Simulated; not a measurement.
# EuMn2P2 (P-3m1): a series of runs

The runs below take EuMn2P2 through band structure, with PBEsol, PBEsol+U.

Program: an electronic-structure code. These are calculated values, not measurements. Logs are shortened: lines on timing, memory, paths and dates and some standing lists are left out, and cuts for length are marked.

**What was measured.**

From “Magnetic phase crossover in strongly correlated EuMn2P2”, 2022, arxiv:2209.01707, for a bulk crystal of EuMn2P2: band gap 0.2 eV (from transport).

The runs below are set against these values where they give the same quantity.

## Step 1: The structure

The structure is trigonal, space group P-3m1 (No. 164). The conventional cell has a = 4.143 Å, b = 4.143 Å, c = 7.034 Å, α = 90.00°, β = 90.00°, γ = 120.00°. Around Eu (site symmetry -3m) lie 6 P at 3.01 Å. Around Mn (site symmetry 3m) lie 4 P at 2.53 to 2.54 Å. P (site symmetry 3m) is surrounded by 4 Mn at 2.53 to 2.54 Å.

## Step 2: Band structure, PBEsol, collinear spin, ferromagnetic start

Input file input.yaml:

```yaml
crystal:
  lattice:
    - [4.143, 0.0, 0.0]
    - [-2.0715, 3.5879432479, 0.0]
    - [0.0, 0.0, 7.034]
  atoms:
    - { symbol: Eu, position: [0.0, 0.0, 0.0], spin: 7.0 }
    - { symbol: Mn, position: [0.6666666667, 0.3333333333, 0.38], spin: 4.0 }
    - { symbol: Mn, position: [0.3333333333, 0.6666666667, 0.62], spin: 4.0 }
    - { symbol: P, position: [0.6666666667, 0.3333333333, 0.74] }
    - { symbol: P, position: [0.3333333333, 0.6666666667, 0.26] }
hamiltonian:
  xc: pbesol
  pseudopotentials: { kind: paw }
magnetization:
  spin_polarized: true
kpoints:
  mp_grid: { grid: [8, 8, 4] }
  band_path:
    path:
      - [[0.0, 0.0, 0.0], [0.5, 0.0, 0.0], [0.3333333333, 0.3333333333, 0.0], [0.0, 0.0, 0.0], [0.0, 0.0, 0.5], [0.5, 0.0, 0.5], [0.3333333333, 0.3333333333, 0.5], [0.0, 0.0, 0.5]]
      - [[0.5, 0.0, 0.5], [0.5, 0.0, 0.0]]
      - [[0.3333333333, 0.3333333333, 0.0], [0.3333333333, 0.3333333333, 0.5]]
    npoints: 14
scf:
  occupations: { method: fermi_dirac, width: 0.05 }
  n_extra_bands: 12
output:
  forces: true
  stress: true
  eigenvalues: true
  fatbands: true
```

Potentials or basis: built-in PAW.

Command:

```bash
dft run input.yaml --threads 2 --pin off --max-ram 5632MiB --backend cpu --events-out ev --progress --plain --runs-dir out
```

Standard output:

```text
Warning: the band count 41 (scf.n_extra_bands) hosts the net moment |M| = 15.0000 μB (N_el = 57) but caps the reachable moment at 2·n_bands − N_el = 25.0000 μB, below the 44 bands that the automatic rule leaves for it — a moment growing past the seed, or the majority channel's smearing tail, pins there with fewer empty majority states than that count leaves; raise or omit scf.n_extra_bands unless the cap is intended
Warning: RAYON_NUM_THREADS=2 ignored (pool sized by the plan → 2); use --threads N
Eu: projections on atomic orbitals take those of the free atom [Kr 4d10] 4f7 5s2 5p6 5d0 6s2, of charge +0.00 (hamiltonian.pseudopotentials.projection_atoms); the dataset's partial waves leave at most 1.0e-3 of an orbital's norm unspanned inside its sphere
scf.n_extra_bands = 12 over 29 filled bands (N_el = 57.0): the run solves 41 bands
Engine: dft, x86_64-unknown-linux-gnu
Pseudopotentials: kind: paw
Pseudopotential: Eu, paw, valence charge 17, recommended cutoff 420 eV (normal), Eu.paw
Pseudopotential: Mn, paw, valence charge 15, recommended cutoff 420 eV (normal), Mn.paw
Pseudopotential: P, paw, valence charge 5, recommended cutoff 420 eV (normal), P.paw
Functional definition: PBEsol
  exchange = pbesol_x
  correlation = pbesol_c
Crystal: 5 atoms, lattice volume = 104.559 Å³
Basis set: ecut = 420 eV, 2027 PW (Γ), exchange–correlation on 60×60×96 points (8 copies of the dense FFT grid, shifted against one another)
Bands: 41, of which v1, the nominal top of the filled ones, is band 29 counted from 1 (28 counted from 0)
Symmetry: 12 space group operations
Space group: P-3m1 (ITA 164), of the structure as read, at distance tolerance 4.7e-5 Å
Magnetic group: BNS 164.85 (UNI 1315), of the structure as read, at distance tolerance 4.7e-5 Å
k-points: 35 of 256
Non-local potential: Eu, projectors of the file, l = 0: 3, l = 1: 2, l = 2: 2, l = 3: 3
Non-local potential: Mn, projectors of the file, l = 0: 3, l = 1: 2, l = 2: 3, l = 3: 1
Non-local potential: P, projectors of the file, l = 0: 2, l = 1: 2, l = 2: 2
PAW form: soft (Blöchl's): semilocal exchange-correlation on the pseudo side does not see the compensation charge
PAW frozen core: Eu, regenerated for the run's functional, and the local potential with it (the file was generated under x = pbe(κ = 0.804, μ = 0.2195149727645171), c = pbe(β = 0.06672455060314922))
PAW frozen core: Mn, regenerated for the run's functional, and the local potential with it (the file was generated under x = pbe(κ = 0.804, μ = 0.2195149727645171), c = pbe(β = 0.06672455060314922))
PAW frozen core: P, regenerated for the run's functional, and the local potential with it (the file was generated under x = pbe(κ = 0.804, μ = 0.2195149727645171), c = pbe(β = 0.06672455060314922))
PAW one-centre angular grid: Eu, 590 points (default); XC on 64 Gauss nodes
PAW one-centre angular grid: Mn, 590 points (default); XC on 64 Gauss nodes
PAW one-centre angular grid: P, 110 points (default); XC on 64 Gauss nodes
Initial density: superposition of atomic densities (chi_scale 0.1, normalization cell)
[... 23 lines left out ...]
SCF iter  15: F=—  HF=-17885.424137 eV  |F-HF|=—  |Δ(HF+E_count)|=   9.42e-3  Δρ=6.35e-2 (↑2.75e-2 ↓6.35e-2)  dr2=6.41e0  dr2_m=3.43e-1  M=1.081 μB ∫|m|=13.068 μB  β_m=0.76  ethr=8.77e-5  ⟨swp⟩=5.3  Hψ=10346  notcnv=0  defer=138
SCF iter  16: F=—  HF=-17884.460454 eV  |F-HF|=—  |Δ(HF+E_count)|=   9.64e-1  Δρ=2.46e-2 (↑1.15e-2 ↓2.46e-2)  dr2=1.39e-1  dr2_m=3.04e-1  M=0.091 μB ∫|m|=13.833 μB  β_m=0.87  ethr=8.77e-5  ⟨swp⟩=5.1  Hψ=9390  notcnv=0  defer=175
SCF iter  17: F=—  HF=-17884.384034 eV  |F-HF|=—  |Δ(HF+E_count)|=   7.64e-2  Δρ=6.70e-3 (↑6.35e-3 ↓6.70e-3)  dr2=2.40e-2  dr2_m=3.79e-2  M=-0.041 μB ∫|m|=13.985 μB  β_m=0.93  ethr=8.77e-5  ⟨swp⟩=2.9  Hψ=6375  notcnv=0  defer=163
SCF iter  18: F=—  HF=-17884.380175 eV  |F-HF|=—  |Δ(HF+E_count)|=   3.86e-3  Δρ=2.24e-3 (↑2.24e-3 ↓5.86e-4)  dr2=1.01e-2  dr2_m=1.04e-3  M=-0.121 μB ∫|m|=14.040 μB  β_m=0.78  ethr=4.22e-5  ⟨swp⟩=3.2  Hψ=5579  notcnv=0  defer=163
SCF iter  19: F=—  HF=-17884.375521 eV  |F-HF|=—  |Δ(HF+E_count)|=   4.65e-3  Δρ=1.01e-3 (↑1.01e-3 ↓5.21e-4)  dr2=2.09e-3  dr2_m=1.21e-4  M=-0.158 μB ∫|m|=14.077 μB  β_m=0.89  ethr=1.77e-5  ⟨swp⟩=2.2  Hψ=4684  notcnv=0  defer=173
SCF iter  20: F=—  HF=-17884.376616 eV  |F-HF|=—  |Δ(HF+E_count)|=         —  Δρ=5.22e-4 (↑5.22e-4 ↓1.34e-4)  dr2=3.06e-4  dr2_m=6.81e-5  M=-0.120 μB ∫|m|=14.045 μB  ethr=3.66e-6  ⟨swp⟩=2.0  Hψ=4205  notcnv=0  defer=170
Mixer restart at iter 20: flushing history
SCF iter  21: F=—  HF=-17884.404775 eV  |F-HF|=—  |Δ(HF+E_count)|=         —  Δρ=4.05e-5 (↑4.05e-5 ↓8.38e-6)  dr2=2.54e-6  dr2_m=3.26e-7  M=13.749 μB ∫|m|=14.251 μB  β_m=0.89  ethr=8.05e-9  ⟨swp⟩=4.1  Hψ=5491  notcnv=0  defer=56
SCF iter  22: F=—  HF=-17884.404776 eV  |F-HF|=—  |Δ(HF+E_count)|=   1.06e-6  Δρ=3.84e-5 (↑3.84e-5 ↓9.00e-6)  dr2=1.47e-6  dr2_m=2.77e-7  M=13.749 μB ∫|m|=14.251 μB  β_m=0.68  ethr=4.46e-9  ⟨swp⟩=2.2  Hψ=5093  notcnv=0  defer=57
SCF iter  23: F=—  HF=-17884.404775 eV  |F-HF|=—  |Δ(HF+E_count)|=   6.74e-7  Δρ=5.35e-6 (↑5.35e-6 ↓4.70e-6)  dr2=1.20e-7  dr2_m=2.36e-9  M=13.749 μB ∫|m|=14.251 μB  β_m=0.84  ethr=2.57e-9  ⟨swp⟩=2.5  Hψ=4274  notcnv=0  defer=56
SCF iter  24: F=—  HF=-17884.404775 eV  |F-HF|=—  |Δ(HF+E_count)|=   9.93e-9  Δρ=2.85e-6 (↑2.85e-6 ↓2.67e-6)  dr2=4.23e-8  dr2_m=5.04e-10  M=13.749 μB ∫|m|=14.251 μB  β_m=0.92  ethr=2.11e-10  ⟨swp⟩=2.4  Hψ=4129  notcnv=0  defer=56
SCF iter  25: F=-17884.404775 eV  HF=-17884.404775 eV  |F-HF|=8.22e-8  |Δ(HF+E_count)|=   1.65e-8  Δρ=7.76e-6 (↑7.76e-6 ↓1.75e-6)  dr2=7.22e-8  dr2_m=1.15e-8  M=13.749 μB ∫|m|=14.251 μB  ethr=7.43e-11  ⟨swp⟩=8.7  Hψ=15870  notcnv=0
SCF 1 converged in 25 iterations: F = -17884.404775 eV  dr2 = 7.22e-8
WARN: an SCF from ferrimagnetic starting moments (7.00, -4.00, 4.00, 0.00, 0.00 Bohr magnetons, atom by atom) was not made, by what the run has read of turns of its moments that order reads lower: the deck asks for what bars it, or types moments that do (magnetization.spin_polarized, in the input reference, names some of the keys), or the run goes by scf.lower_state_search: light, the default, which as a rule tries one only behind a close that has lost an order of both signs, or on which an open d or half-filled 4f shell of a PAW file has lost a moment that was set nearer to Hund's than to what is left; or, under a Hubbard U, one that names an f shell that the input leaves bare beside given moments, or a larger moment for a shell of low spin that is given one. standard, with a start from the atoms, tries one behind each close (in a relaxation, ahead of its steps or at their end). To set out from that order, type those moments (crystal.atoms[].spin; where shells were raised to Hund's moment, beside crystal.symmetry.detect: false) under scf.lower_state_search: light. The bands of the close that named these starting moments, or of the one ahead of a search that led to it (under cold or Methfessel-Paxton smearing those of the Gaussian ahead of it) read a cost of -1004.04 meV for the turn to them, carried on from a small turn (-1018.59 by the pairs of d shells alone)
NSCF: frozen V_eff on 129 k-points
SCF converged after 25 iterations
Magnetization: 13.7495 μB (35.3747 up, 21.6253 down)
Absolute magnetization: 14.2521 μB (∫|ρ↑−ρ↓|, with the PAW one-centre terms)
Spin contamination: 0.2232 ħ² per cell (⟨S²⟩ above its minimum at these occupations)
Per-site moments (μB) at R_I (Å): [(6.638391000059256, 1.2420387155546793), (3.257543617543317, 1.0445490000000002), (3.2575436175433174, 1.0445490000000002), (-0.10110601634450965, 1.0445490000000002), (-0.10110601634450937, 1.0445490000000002)]
Free energy (F): -17884.404775 eV
Harris-Foulkes:  -17884.404775 eV  (|F-HF|=8.22e-8)
Internal energy: -17884.336898 eV  (E = F + TS)
E sigma→0 (E₀):  -17884.370836 eV
Entropy (-TS):   -0.067878 eV (-13.576 meV/atom)
Fermi energy:    10.092298 eV
--- Per-component energies (eV) ---
  E_band       = -602.426863
  E_kinetic    = 1095.668256
  E_local      = -7086.470412  (includes V_loc(G=0)·N_el)
  E_nonlocal   = 1028.858755
  E_hartree    = 2903.502119
  E_xc         = -521.028845
  E_vxc        = -610.297763  (∫ρ·V_xc dr)
  E_paw        = -9937.363721  (= ΣΔE_a)
  E_vpaw       = -837.165510  (= ΣTr[D̂ρ^β])
  E_aug_tail   = -0.000014  (compensation charges beyond the density's cutoff)
  E_ewald      = -5368.521358
  E_core_change = 1.018324  (= ΣΔE_core)
  E_smearing   = -0.067878  (= −TS)
  E_closure    = 0.000000  (closes the sum)
  Σ components = -17884.404775   (vs F -17884.404775, Δ=0.00e0)
--- Forces (eV/Å), atoms counted from 1 ---
  atom   1  Eu     0.00000000     0.00000000     0.00000000
  atom   2  Mn     0.00000000    -0.00000000     0.20875990
  atom   3  Mn    -0.00000000     0.00000000    -0.20875990
  atom   4  P     -0.00000000    -0.00000000    -1.03813310
  atom   5  P      0.00000000     0.00000000     1.03813310
  max |Σ_I F_I| component: 9.25e-18 eV/Å
--- Stress (GPa, compression-positive) ---
      -12.086618       0.000000      -0.000000
        0.000000     -12.086618      -0.000000
       -0.000000      -0.000000     -12.706385
  P = ⅓ Tr σ = -12.2932 GPa (-122.932 kbar)
--- Band table (eV; the first three rows and the last of 70) ---
  k-point 0 ↑: bands = ["-70.4801", "-70.4712", "-39.3978", "-39.3978", "-39.3690", "-39.3690", "-39.2843", "-39.2565", "-31.0450", "-9.8398", "-9.6774", "-9.6774", "-1.0254", "0.1422", "5.1488", "6.4117", "6.4117", "6.5713", "6.5780", "6.5780", "7.6634", "7.6634", "8.2425", "8.4858", "8.4858", "9.4195", "9.5892", "9.5892", "9.7244", "9.7532", "9.7532", "9.7701", "9.9485", "9.9485", "11.3324", "11.4835", "11.5587", "11.5587", "12.1828", "12.6196", "12.6196"]
  k-point 1 ↑: bands = ["-70.4801", "-70.4712", "-39.3978", "-39.3978", "-39.3690", "-39.3690", "-39.2843", "-39.2565", "-31.0450", "-9.8405", "-9.6774", "-9.6774", "-0.8846", "-0.0595", "5.3202", "6.3354", "6.3354", "6.5544", "6.6549", "6.6549", "7.7115", "7.7115", "8.2174", "8.4536", "8.4536", "9.4481", "9.5880", "9.5880", "9.7236", "9.7404", "9.7404", "9.7701", "9.9921", "9.9921", "10.3046", "11.2699", "11.2699", "12.2064", "12.7212", "12.7212", "12.8887"]
  k-point 2 ↑: bands = ["-70.4801", "-70.4712", "-39.3978", "-39.3978", "-39.3690", "-39.3690", "-39.2843", "-39.2565", "-31.0450", "-9.8413", "-9.6774", "-9.6774", "-0.5825", "-0.4196", "5.5120", "6.2857", "6.2857", "6.5128", "6.7056", "6.7056", "7.7622", "7.7622", "8.1977", "8.4193", "8.4193", "9.5863", "9.5863", "9.6122", "9.6466", "9.7318", "9.7318", "9.7701", "9.8048", "10.0431", "10.0431", "11.0356", "11.0356", "12.2681", "12.7408", "12.7408", "12.9941"]
  k-point 34 ↓: bands = ["-66.9247", "-66.9233", "-35.9370", "-35.9331", "-35.8428", "-35.8198", "-35.8137", "-35.7989", "-28.0476", "-7.6971", "-7.6046", "-7.5717", "0.1477", "0.3324", "6.0219", "6.2300", "6.9078", "7.1672", "7.6260", "7.7093", "9.8048", "10.1936", "10.3052", "10.3563", "11.0870", "11.4607", "11.5208", "11.8697", "11.9593", "12.5445", "13.3980", "13.7072", "13.9419", "14.2059", "14.2485", "14.2778", "14.4056", "14.5798", "14.8276", "15.2139", "15.6426"]
```

Wall time 22 s (2 threads of Intel Xeon 6975P-C (Granite Rapids), shared host); peak memory 0.79 GiB.

What came out:

- Free energy: -17884.4048 eV
- Pressure: -12.3 GPa
- Largest force: 1.038 eV/Å
- Band gap on the k mesh: none (metal or under the smearing width)
- Net moment: 13.75 μB per cell
- Absolute moment: 14.25 μB per cell
- Site moments: Eu +6.64; Mn +3.26; P -0.10 μB

Forces on the atoms (eV/Å):
```
Eu   0.000  0.000  0.000
Mn   0.000  0.000  0.209
Mn   0.000  0.000 -0.209
P    0.000  0.000 -1.038
P    0.000  0.000  1.038
```

Stress tensor (GPa, compression positive):
```
-12.09   0.00   0.00
  0.00 -12.09   0.00
  0.00   0.00 -12.71
```

Levels at the corners of the path, in eV from the Fermi level:
Spin up:
```
point  band 34  band 35  band 36  band 37  band 38  band 39
    Γ    -0.14     1.24     1.39     1.47     1.47     2.09
    M    -0.34    -0.19    -0.18     0.07     1.93     3.82
    K    -0.34    -0.29    -0.29     0.30     3.28     3.65
    Γ    -0.14     1.24     1.39     1.47     1.47     2.09
    A    -0.05    -0.05     0.94     0.94     2.18     2.65
    L    -0.33    -0.33     0.44     0.78     1.33     3.19
    H    -0.33    -0.21    -0.21    -0.11     2.77     2.77
    A    -0.05    -0.05     0.94     0.94     2.18     2.65
    L    -0.33    -0.33     0.44     0.78     1.33     3.19
    M    -0.34    -0.19    -0.18     0.07     1.93     3.82
    K    -0.34    -0.29    -0.29     0.30     3.28     3.65
    H    -0.33    -0.21    -0.21    -0.11     2.77     2.77
```
Spin down:
| point | band 18 | band 19 | band 20 | band 21 | band 22 | band 23 | band 24 | band 25 | band 26 | band 27 |
| --- | --- | --- | --- | --- | --- | --- | --- | --- | --- | --- |
| Γ | -2.26 | -2.26 | -2.14 | -0.09 | -0.09 | 1.17 | 1.26 | 1.26 | 1.88 | 2.11 |
| M | -2.53 | -2.44 | -2.08 | -0.60 | 0.00 | 0.14 | 0.85 | 0.91 | 1.21 | 1.40 |
| K | -2.65 | -2.39 | -2.39 | -0.43 | 0.10 | 0.54 | 0.54 | 1.05 | 1.05 | 1.14 |
| Γ | -2.26 | -2.26 | -2.14 | -0.09 | -0.09 | 1.17 | 1.26 | 1.26 | 1.88 | 2.11 |
| A | -2.60 | -2.06 | -2.06 | 0.13 | 0.13 | 0.94 | 0.94 | 1.25 | 1.41 | 1.62 |
| L | -2.45 | -2.26 | -2.16 | -0.08 | -0.07 | -0.07 | 0.51 | 1.11 | 1.17 | 1.50 |
| H | -3.01 | -2.43 | -2.43 | -0.31 | 0.16 | 0.23 | 0.23 | 0.97 | 1.41 | 1.41 |
| A | -2.60 | -2.06 | -2.06 | 0.13 | 0.13 | 0.94 | 0.94 | 1.25 | 1.41 | 1.62 |
| L | -2.45 | -2.26 | -2.16 | -0.08 | -0.07 | -0.07 | 0.51 | 1.11 | 1.17 | 1.50 |
| M | -2.53 | -2.44 | -2.08 | -0.60 | 0.00 | 0.14 | 0.85 | 0.91 | 1.21 | 1.40 |
| K | -2.65 | -2.39 | -2.39 | -0.43 | 0.10 | 0.54 | 0.54 | 1.05 | 1.05 | 1.14 |
| H | -3.01 | -2.43 | -2.43 | -0.31 | 0.16 | 0.23 | 0.23 | 0.97 | 1.41 | 1.41 |

Caveat: the magnetic or orbital state may not be the lowest; spin-orbit coupling is left out, which moves the levels of the heavy elements; without U or exact exchange the f levels are misplaced, which can close gaps and shift moments and volumes; only a ferromagnetic start was run, and an antiferromagnetic order may lie lower in energy; the PAW data sets come from PBE, with cores solved anew for the run's functional, which leaves a small shift of forces and pressure; forces of over 1 eV/Å show positions far from the minimum, so gaps and moduli don't describe the material at rest. The state reached can hang on the start; a lower one may exist.

[end of part 1 of 2]
